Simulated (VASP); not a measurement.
# NaHF2 (R-3m) in VASP: notebook, part 2 of 2

VASP 6.6.1. Earlier steps stand in the parts before.

### Step 3. Relaxation of cell and atoms, PBE

This run uses another cell than the first one, of 11.40 Å³/atom, 0.921 times its volume.

Contents of INCAR:

```
PREC = Accurate
ENCUT = 600
EDIFF = 1E-6
ISMEAR = 0
SIGMA = 0.1
LREAL = F
LASPH = T
NELM = 100
ALGO = Normal
ISIF = 3
LWAVE = F
LCHARG = F
GGA = PE
IBRION = 2
NSW = 60
EDIFFG = -0.04
```

Contents of KPOINTS:

```
Automatic mesh
0
Gamma
  6 6 6
```

Contents of POSCAR:

```
NaHF2
1.0
    1.6972920000      0.9799320000      4.5708320000
   -1.6972920000      0.9799320000      4.5708320000
    0.0000000000     -1.9598640000      4.5708320000
Na H F
1 1 2
Direct
    0.0000000000      0.0000000000      0.0000000000
    0.5000000000      0.5000000000      0.5000000000
    0.5829190000      0.5829190000      0.5829190000
    0.4170810000      0.4170810000      0.4170810000
```

Potentials or basis: VASP PAW PBE potentials, release 64 (Na_pv, H, F).

The run is started by

```console
$ cat potpaw_PBE.64/Na_pv/POTCAR potpaw_PBE.64/H/POTCAR potpaw_PBE.64/F/POTCAR > POTCAR
$ mpirun -np 1 vasp_std > vasp.out
```

OUTCAR:

```text
PREC = Accurate
   ENCUT = 600
   EDIFF = 1E-6
   ISMEAR = 0
   LREAL = F
   LASPH = T
   NELM = 100
   ISIF = 3
   GGA = PE
   IBRION = 2
   NSW = 60
   EDIFFG = -0.04

 ion  position               nearest neighbor table
   1  0.000  0.000  0.000-   3 2.27   3 2.27   4 2.27   4 2.27   3 2.27   4 2.27
   2  0.500  0.500  0.500-   3 1.14   4 1.14
   3  0.583  0.583  0.583-   2 1.14   1 2.27   1 2.27   1 2.27
   4  0.417  0.417  0.417-   2 1.14   1 2.27   1 2.27   1 2.27

  LATTYP: Found a trigonal (rhomboedric) cell.
 ALAT       =     4.9732858384
 COS(alpha) =     0.7670534480

  Lattice vectors:

 A1 = (   1.6972920000,   0.9799320000,   4.5708320000)
 A2 = (  -1.6972920000,   0.9799320000,   4.5708320000)
 A3 = (   0.0000000000,  -1.9598640000,   4.5708320000)

Analysis of symmetry for initial positions (statically):
=====================================================================
 Subroutine PRICEL returns:
 Original cell was already a primitive cell.

 Routine SETGRP: Setting up the symmetry group for a
 trigonal (rhombohedral) supercell.

 Subroutine GETGRP returns: Found 12 space group operations
 (whereof 12 operations were pure point group operations)
 out of a pool of 12 trial point group operations.

The static configuration has the point symmetry D_3d.

Analysis of symmetry for dynamics (positions and initial velocities):
=====================================================================
 Subroutine PRICEL returns:
 Original cell was already a primitive cell.

 Routine SETGRP: Setting up the symmetry group for a
 trigonal (rhombohedral) supercell.

 Subroutine GETGRP returns: Found 12 space group operations
 (whereof 12 operations were pure point group operations)
 out of a pool of 12 trial point group operations.

The dynamic configuration has the point symmetry D_3d.
[... 143 lines left out ...]

 number of electron      22.0000002 magnetization

 Free energy of the ion-electron system (eV)
  ---------------------------------------------------
  ext. energy  EPLUGINS =         0.00000000
  ---------------------------------------------------
  free energy    TOTEN  =       -17.31175156 eV

  energy without entropy =      -17.31175156  energy(sigma->0) =      -17.31175156

------------------------ aborting loop because EDIFF is reached ----------------------------------------

  FORCE on cell =-STRESS in cart. coord.  units (eV):
  Direction    XX          YY          ZZ          XY          YZ          ZX
  --------------------------------------------------------------------------------------
  -------------------------------------------------------------------------------------
  Total        0.8165086      0.8165086      1.2017820      0.0000000      0.0000000      0.0000000
  in kB       28.6795489     28.6795493     42.2121282      0.0000000      0.0000000      0.0000000
  external PRESSURE =      33.1904088 kB  Pullay stress =       0.0000000 kB
[... 139 lines left out ...]
--------------------------------------- Ionic step        5  -------------------------------------------

 number of electron      21.9999991 magnetization

 Free energy of the ion-electron system (eV)
  ---------------------------------------------------
  ext. energy  EPLUGINS =         0.00000000
  ---------------------------------------------------
  free energy    TOTEN  =       -17.34542848 eV

  energy without entropy =      -17.34542848  energy(sigma->0) =      -17.34542848

 E-fermi :  -3.4807     XC(G=0):  -7.9647

 val. band max:       -4.0047672626   @ k =   0.5000   0.5000   0.5000
 cond. band min:       2.8377056201   @ k =   0.0000   0.0000   0.0000
 fundamental gap:      6.8424728827
 Fermi energy:        -3.4806508799

 k-point     1 :       0.0000    0.0000    0.0000
  band No.  band energies     occupation
      1     -24.4260      2.00000
      2     -23.4287      2.00000
      3     -22.5445      2.00000
      4     -22.5445      2.00000
      5     -22.3284      2.00000
      6      -8.8550      2.00000
      7      -4.4836      2.00000
      8      -4.4836      2.00000
      9      -4.2084      2.00000
     10      -4.2047      2.00000
     11      -4.2047      2.00000
     12       2.8377      0.00000
     13       9.0336      0.00000
     14      10.0981      0.00000
[... 401 lines left out ...]
      2     -23.4686      2.00000
      3     -22.5776      2.00000
      4     -22.5393      2.00000
      5     -22.3328      2.00000
      6      -8.3949      2.00000
      7      -5.2120      2.00000
      8      -4.9281      2.00000
      9      -4.8803      2.00000
     10      -4.4075      2.00000
     11      -4.1851      2.00000
     12       7.5670      0.00000
     13       8.6350      0.00000
     14       8.9582      0.00000
     15      10.0961      0.00000

 [... further k-points ...]

------------------------ aborting loop because EDIFF is reached ----------------------------------------

  FORCE on cell =-STRESS in cart. coord.  units (eV):
  Direction    XX          YY          ZZ          XY          YZ          ZX
  --------------------------------------------------------------------------------------
  -------------------------------------------------------------------------------------
  Total        0.0933547      0.0933547     -0.0875679      0.0000000     -0.0000000     -0.0000000
  in kB        3.0406268      3.0406268     -2.8521480      0.0000000     -0.0000000     -0.0000000
  external PRESSURE =       1.0763685 kB  Pullay stress =       0.0000000 kB
[... 19 lines left out ...]
  FREE ENERGIE OF THE ION-ELECTRON SYSTEM (eV)
  ---------------------------------------------------
  free  energy   TOTEN  =       -17.3454284811 eV

  energy  without entropy=      -17.3454284811  energy(sigma->0) =      -17.34542848

 reached required accuracy - stopping structural energy minimisation
```

It took 57 s on 1 thread of Intel Xeon 6975P-C (Granite Rapids), shared host; peak memory 0.24 GiB.

What came out:

- Free energy: -17.3454 eV
- Relaxed volume: 12.30 Å³/atom
- Relaxed cell: a = 5.089 Å, b = 5.089 Å, c = 5.089 Å, α = 40.05°, β = 40.05°, γ = 40.05°
- Space group after relaxing (to 0.05 Å): R-3m (No. 166)
- Energy gained by relaxing: 8.4 meV/atom
- Ionic steps: 5
- Pressure after relaxing: 0.1 GPa
- Largest force after relaxing: 0.032 eV/Å
- Band gap on the k mesh: 6.84 eV, indirect (least direct gap 7.04 eV)

Forces in eV/Å, atoms in the order of the input:
```
Na   0.000  0.000  0.000
H    0.000  0.000  0.000
F    0.000  0.000  0.032
F    0.000  0.000 -0.032
```

Stress tensor (GPa, compression positive):
```
 0.30  0.00  0.00
 0.00  0.30  0.00
 0.00  0.00 -0.29
```

Step by step:
| step | energy change (eV) | largest force (eV/Å) | pressure (GPa) | volume (Å³) |
| --- | --- | --- | --- | --- |
| 1 | 0.0000 | 0.0892 | 3.32 | 45.61 |
| 2 | -0.0186 | 0.3661 | 0.93 | 47.19 |
| 3 | -0.0188 | 0.4200 | 0.62 | 47.40 |
| 4 | -0.0320 | 0.1131 | 0.22 | 48.61 |
| 5 | -0.0337 | 0.0319 | 0.11 | 49.19 |

Final structure:
```xyz
4
Lattice="1.7429 1.0063 4.6746 -1.7429 1.0063 4.6746 0.0000 -2.0125 4.6746" Properties=species:S:1:pos:R:3 pbc="T T T"
Na    0.0000    0.0000    0.0000
H     0.0000    0.0000    7.0119
F     0.0000    0.0000    8.1603
F     0.0000    0.0000    5.8634
```

A k mesh can miss the band edges. PBE gaps usually lie below the measured ones, often by a third to a half.

### Step 4. Single point, PBE

This run uses another cell than the first one, of 11.40 Å³/atom, 0.921 times its volume.

Contents of INCAR:

```
SYSTEM = NaHF2
PREC = Accurate
ENCUT = 520
EDIFF = 1E-6
ISMEAR = 0
SIGMA = 0.1
LREAL = .FALSE.
LASPH = .TRUE.
NELM = 100
ALGO = Normal
ISIF = 2
LWAVE = .FALSE.
LCHARG = .FALSE.
GGA = PE
NBANDS = 19
```

Contents of KPOINTS:

```
Automatic mesh
0
G
  6 6 6
  0 0 0
```

POSCAR is that of step 3.

Potentials or basis: VASP PAW PBE potentials, release 64 (Na_pv, H, F).

The run is started by

```console
$ cat potpaw_PBE.64/Na_pv/POTCAR potpaw_PBE.64/H/POTCAR potpaw_PBE.64/F/POTCAR > POTCAR
$ mpirun -np 1 vasp_std > vasp.out
```

OUTCAR:

```text
SYSTEM = NaHF2
   PREC = Accurate
   ENCUT = 520
   EDIFF = 1E-6
   ISMEAR = 0
   LREAL = .FALSE.
   LASPH = .TRUE.
   NELM = 100
   ISIF = 2
   GGA = PE

 ion  position               nearest neighbor table
   1  0.000  0.000  0.000-   3 2.27   3 2.27   4 2.27   4 2.27   3 2.27   4 2.27
   2  0.500  0.500  0.500-   3 1.14   4 1.14
   3  0.583  0.583  0.583-   2 1.14   1 2.27   1 2.27   1 2.27
   4  0.417  0.417  0.417-   2 1.14   1 2.27   1 2.27   1 2.27

  LATTYP: Found a trigonal (rhomboedric) cell.
 ALAT       =     4.9732858384
 COS(alpha) =     0.7670534480

  Lattice vectors:

 A1 = (   1.6972920000,   0.9799320000,   4.5708320000)
 A2 = (  -1.6972920000,   0.9799320000,   4.5708320000)
 A3 = (   0.0000000000,  -1.9598640000,   4.5708320000)

Analysis of symmetry for initial positions (statically):
=====================================================================
 Subroutine PRICEL returns:
 Original cell was already a primitive cell.

 Routine SETGRP: Setting up the symmetry group for a
 trigonal (rhombohedral) supercell.

 Subroutine GETGRP returns: Found 12 space group operations
 (whereof 12 operations were pure point group operations)
 out of a pool of 12 trial point group operations.

The static configuration has the point symmetry D_3d.

Analysis of symmetry for dynamics (positions and initial velocities):
=====================================================================
 Subroutine PRICEL returns:
 Original cell was already a primitive cell.

 Routine SETGRP: Setting up the symmetry group for a
 trigonal (rhombohedral) supercell.

 Subroutine GETGRP returns: Found 12 space group operations
 (whereof 12 operations were pure point group operations)
 out of a pool of 12 trial point group operations.

The dynamic configuration has the point symmetry D_3d.

 Subroutine INISYM returns: Found 12 space group operations
 (whereof 12 operations are pure point group operations),
 and found     1 'primitive' translations

----------------------------------------------------------------------------------------

                                     Primitive cell

  volume of cell :      45.6141

  direct lattice vectors                    reciprocal lattice vectors
     1.697292000  0.979932000  4.570832000     0.294586907  0.170079829  0.072926184
    -1.697292000  0.979932000  4.570832000    -0.294586907  0.170079829  0.072926184
     0.000000000 -1.959864000  4.570832000     0.000000000 -0.340159657  0.072926184

  length of vectors
     4.973285838  4.973285838  4.973285842     0.347889094  0.347889094  0.347889093

  position of ions in fractional coordinates (direct lattice)
     0.000000000  0.000000000  0.000000000
     0.500000000  0.500000000  0.500000000
     0.582919000  0.582919000  0.582919000
     0.417081000  0.417081000  0.417081000

  ion indices of the primitive-cell ions
   primitive index   ion index
                 1           1
                 2           2
                 3           3
                 4           4

----------------------------------------------------------------------------------------
[... 22 lines left out ...]

 Found     32 irreducible k-points:

 Following reciprocal coordinates:
            Coordinates               Weight
  0.000000  0.000000  0.000000      1.000000
  0.166667  0.000000  0.000000      6.000000
  0.333333  0.000000  0.000000      6.000000
  0.500000  0.000000  0.000000      3.000000
  0.166667  0.166667  0.000000      6.000000
  0.333333  0.166667  0.000000     12.000000
[... 16 lines left out ...]
  0.500000  0.500000  0.166667      6.000000
 -0.333333  0.500000  0.166667     12.000000
 [... further k-points ...]
   k-points           NKPTS =     32   k-points in BZ     NKDIM =     32   number of bands    NBANDS=     19
   number of dos      NEDOS =    301   number of ions     NIONS =      4
   total plane-waves  NPLWV =  64000
   dimension x,y,z NGX =    40 NGY =   40 NGZ =   40
   dimension x,y,z NGXF=    80 NGYF=   80 NGZF=   80
   ions per type =               1   1   2
   NGX,Y,Z   is equivalent  to a cutoff of  13.37, 13.37, 13.37 a.u.
   NGXF,Y,Z  is equivalent  to a cutoff of  26.74, 26.74, 26.74 a.u.
 SYSTEM =  NaHF2
   PREC   = accura    normal or accurate (medium, high low for compatibility)
   ISTART =      0    job   : 0-new  1-cont  2-samecut
   ICHARG =      2    charge: 1-file 2-atom 10-const
   ISPIN  =      1    spin polarized calculation?
   LNONCOLLINEAR =      F non collinear calculations
   LSORBIT =      F    spin-orbit coupling
   LASPH  =      T    aspherical Exc in radial PAW
   ENCUT  =  520.0 eV  38.22 Ry    6.18 a.u.   9.25  9.25  9.25*2*pi/ulx,y,z
   NELM   =    100;   NELMIN=  2; NELMDL= -5     # of ELM steps
   EDIFF  = 0.1E-05   stopping-criterion for ELM
   LREAL  =      F    real-space projection
   EDIFFG = 0.1E-04   stopping-criterion for IOM
   NSW    =      0    number of steps for IOM
   IBRION =     -1    ionic relax: 0-MD 1-quasi-New 2-CG
   NFREE  =      0    steps in history (QN), initial steepest desc. (CG)
   ISIF   =      2    stress and relaxation
   ISYM   =      2    0-nonsym 1-usesym 2-fastsym
   POTIM  = 0.5000    time-step for ionic-motion
   TEBEG  =    0.0;   TEEND  =   0.0 temperature during run
   PSTRESS=    0.0 pullay stress
   NELECT =      22.0000    total number of electrons
   NUPDOWN=      -1.0000    fix difference up-down
   EMIN   =  10.00;   EMAX   =-10.00  energy-range for DOS
   EFERMI =   0.00;   METHOD = LEGACY
   ISMEAR =     0;   SIGMA  =   0.10  broadening in eV -4-tet -1-fermi 0-gaus
   EFERMI_NEDOS =   21; number of points for ismear=-14 and -15
   IALGO  =     38    algorithm
   IMIX   =      4    mixing-type and parameters
     AMIX     =   0.40;   BMIX     =  1.00
     AMIX_MAG =   1.60;   BMIX_MAG =  1.00
  volume/ion in A,a.u.               =      11.40        76.95
  Fermi-wavevector in a.u.,A,eV,Ry     =   1.283855  2.426135 22.426269  1.648284
  Thomas-Fermi vector in A             =   2.416083
   LORBIT       =      0    0 simple, 1 ext, 2 COOP (PROOUT), +10 PAW based schemes
   GGA     = PE    functional components
   LHFCALC =     F    Hartree Fock is set to
   AEXX    =    0.0000 exact exchange contribution
   IVDW    =     0    specifies the selected vdW correction
   LEPSILON=     F    determine dielectric tensor
   LRPA    =     F    only Hartree local field effects (RPA)
 non-spin polarized calculation
 Gauss-broadening in eV      SIGMA  =   0.10
  energy-cutoff  :      520.00
  volume of cell :       45.61
 maximum number of plane-waves:      1246
 NGX is ok and might be reduce to    40
   NGX = 19   NGY = 19   NGZ = 19

 number of electron      22.0000002 magnetization

 Free energy of the ion-electron system (eV)
  ---------------------------------------------------
  ext. energy  EPLUGINS =         0.00000000
  ---------------------------------------------------
  free energy    TOTEN  =       -17.30539415 eV

  energy without entropy =      -17.30539415  energy(sigma->0) =      -17.30539415

 E-fermi :  -3.2240     XC(G=0):  -8.2901

 val. band max:       -3.7066952087   @ k =   0.5000   0.5000   0.5000
 cond. band min:       3.4066477981   @ k =   0.0000   0.0000   0.0000
 fundamental gap:      7.1133430068
 Fermi energy:        -3.2239646552

 k-point     1 :       0.0000    0.0000    0.0000
  band No.  band energies     occupation
      1     -24.2886      2.00000
      2     -23.1990      2.00000
      3     -21.9836      2.00000
      4     -21.9836      2.00000
      5     -21.7584      2.00000
      6      -8.7489      2.00000
[... 505 lines left out ...]
      6      -8.2112      2.00000
[... 11 lines left out ...]
     18      16.5647      0.00000
     19      17.3159      0.00000

 [... further k-points ...]

------------------------ aborting loop because EDIFF is reached ----------------------------------------

  FORCE on cell =-STRESS in cart. coord.  units (eV):
  Direction    XX          YY          ZZ          XY          YZ          ZX
  --------------------------------------------------------------------------------------
  -------------------------------------------------------------------------------------
  Total        0.8398486      0.8398486      1.2570906      0.0000000      0.0000000     -0.0000000
  in kB       29.4993569     29.4993574     44.1548245      0.0000000      0.0000000     -0.0000000
  external PRESSURE =      34.3845129 kB  Pullay stress =       0.0000000 kB

 VOLUME and BASIS-vectors are now :
 -----------------------------------------------------------------------------
  energy-cutoff  :      520.00
  volume of cell :       45.61
      direct lattice vectors                 reciprocal lattice vectors
     1.697292000  0.979932000  4.570832000     0.294586907  0.170079829  0.072926184
    -1.697292000  0.979932000  4.570832000    -0.294586907  0.170079829  0.072926184
     0.000000000 -1.959864000  4.570832000     0.000000000 -0.340159657  0.072926184

 POSITION                                       TOTAL-FORCE (eV/Angst)
 -----------------------------------------------------------------------------------
      0.00000      0.00000      0.00000         0.000000     -0.000000      0.000000
      0.00000      0.00000      6.85625        -0.000000     -0.000000      0.000000
      0.00000      0.00000      7.99327        -0.000000      0.000000      0.095271
      0.00000      0.00000      5.71922        -0.000000     -0.000000     -0.095271
 -----------------------------------------------------------------------------------
    total drift:                               -0.000000     -0.000000      0.000000

  FREE ENERGIE OF THE ION-ELECTRON SYSTEM (eV)
  ---------------------------------------------------
  free  energy   TOTEN  =       -17.3053941452 eV

  energy  without entropy=      -17.3053941452  energy(sigma->0) =      -17.30539415
```

OSZICAR:

```text
N       E                     dE             d eps       ncg     rms          rms(c)
DAV:   1     0.205799879517E+03    0.20580E+03   -0.12133E+04  1233   0.127E+03
DAV:   2    -0.334497851900E+01   -0.20914E+03   -0.19725E+03  1299   0.381E+02
DAV:   3    -0.184384021176E+02   -0.15093E+02   -0.15029E+02  1526   0.992E+01
DAV:   4    -0.186267298987E+02   -0.18833E+00   -0.18823E+00  1410   0.118E+01
DAV:   5    -0.186289965080E+02   -0.22666E-02   -0.22666E-02  1395   0.127E+00    0.698E+00
DAV:   6    -0.173066650040E+02    0.13223E+01   -0.37342E+00  1348   0.154E+01    0.220E+00
DAV:   7    -0.172971337380E+02    0.95313E-02   -0.76368E-02  1279   0.222E+00    0.139E+00
DAV:   8    -0.173037809649E+02   -0.66472E-02   -0.36348E-02  1231   0.207E+00    0.168E-01
DAV:   9    -0.173047971134E+02   -0.10161E-02   -0.31155E-03  1464   0.467E-01    0.854E-02
DAV:  10    -0.173053884394E+02   -0.59133E-03   -0.51098E-04  1219   0.226E-01    0.190E-02
DAV:  11    -0.173053892267E+02   -0.78726E-06   -0.41711E-05  1521   0.576E-02    0.107E-02
DAV:  12    -0.173053942805E+02   -0.50539E-05   -0.10463E-05  1245   0.344E-02    0.524E-03
DAV:  13    -0.173053941452E+02    0.13530E-06   -0.15492E-06  1234   0.115E-02
   1 F= -.17305394E+02 E0= -.17305394E+02  d E =-.440674E-13
```

stdout:

```text
POSCAR found type information on POSCAR NaH F
 POSCAR found :  3 types and       4 ions
 scaLAPACK will be used
 LDA part: xc-table for (Slater+PW92), standard interpolation
 POSCAR, INCAR and KPOINTS ok, starting setup
 FFT: planning ... GRIDC
 FFT: planning ... GRID_SOFT
 FFT: planning ... GRID
 WAVECAR not read
 entering main loop
```

Wall time 20 s (1 thread of Intel Xeon 6975P-C (Granite Rapids), shared host); peak memory 0.22 GiB.

What came out:

```
Free energy            : -17.3054 eV
Pressure               : 3.4 GPa
Largest force          : 0.095 eV/Å
Band gap on the k mesh : 7.11 eV, indirect (least direct gap 7.30 eV)
```

Forces in eV/Å, atoms in the order of the input:
```
Na   0.000  0.000  0.000
H    0.000  0.000  0.000
F    0.000  0.000  0.095
F    0.000  0.000 -0.095
```

Stress tensor (GPa, compression positive):
```
2.95 0.00 0.00
0.00 2.95 0.00
0.00 0.00 4.42
```

### Step 5. The runs side by side

| task | cell | cutoff (eV) | gap on the mesh (eV) | pressure (GPa) | largest force (eV/Å) |
| --- | --- | --- | --- | --- | --- |
| single point | R-3m, 12.39 Å³/atom | 520 | 6.82 | 0.1 | 0.06 |
| relaxation of cell and atoms | relaxed | 600 | 6.84 | 0.1 | 0.03 |
| single point | R-3m, 11.4 Å³/atom | 520 | 7.11 | 3.4 | 0.10 |

Alike in all rows: level PBE; potentials or basis VASP PAW PBE potentials, release 64 (Na_pv, H, F); no spin polarisation; k mesh 6 × 6 × 6; smearing gaussian 0.1 eV.

Absolute energies hang on the potentials; compare differences alone.
